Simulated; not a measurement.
HgBr (I4/mmm)

These are results of an electronic-structure code, DFT PBE+D3(BJ), scalar-relativistic, plane waves, PAW, not measurements.

Plane waves to 420 eV, a k mesh through Γ of 8×8×8 on the computed 4-atom cell and Gaussian smearing (0.02 eV); no spin polarisation.

The structure is relaxed at this level of theory with its symmetry kept. Whether it is the stable form of this composition wasn't checked.

```
CELL_PARAMETERS angstrom
-2.32509 2.32509 5.64099
2.32509 -2.32509 5.64099
2.32509 2.32509 -5.64099
ATOMIC_POSITIONS crystal
Hg 0.11543 0.11543 0.00000
Hg 0.88457 0.88457 0.00000
Br 0.34544 0.34544 0.00000
Br 0.65456 0.65456 0.00000
```

```
Space group                                                                                                                                 : I4/mmm (No. 139)
Volume per atom                                                                                                                             : 30.50 Å³
Kohn–Sham band gap                                                                                                                          : 1.79 eV, indirect from (0.138, -0.292, 0.292) to (0.307, 0.310, -0.310)
Löwdin character of the top 1 eV of the valence band                                                                                        : Br 4p 78 %, Hg 6s 15 %
Löwdin character of the lowest 1 eV of the conduction band                                                                                  : Hg 6s 61 %, Br 4p 29 %, unprojected 5 %
Electron masses at the edge by Cartesian direction of the standard setting (m_e; degenerate bands sorted by energy; no spin-orbit coupling) : x: 0.88; y: 0.88; z: 0.14
Hole masses at the edge by Cartesian direction of the standard setting (m_e; degenerate bands sorted by energy; no spin-orbit coupling)     : x: 0.45; y: 0.51; z: 11
Bulk modulus                                                                                                                                : 17.2 GPa
Its pressure derivative                                                                                                                     : 7.9
Electronic dielectric constant xx, yy, zz of the standard setting (independent particles)                                                   : 5.4, 5.4, 10.4
Bader charges (e)                                                                                                                           : Hg (2 in the cell) 0.41, Br (2 in the cell) -0.41
```

Spin-orbit coupling is left out, which matters for the bands of heavy elements.

Cost: 12 runs of about 12 core-minutes in all, on Arm Neoverse V2 (shared hosts).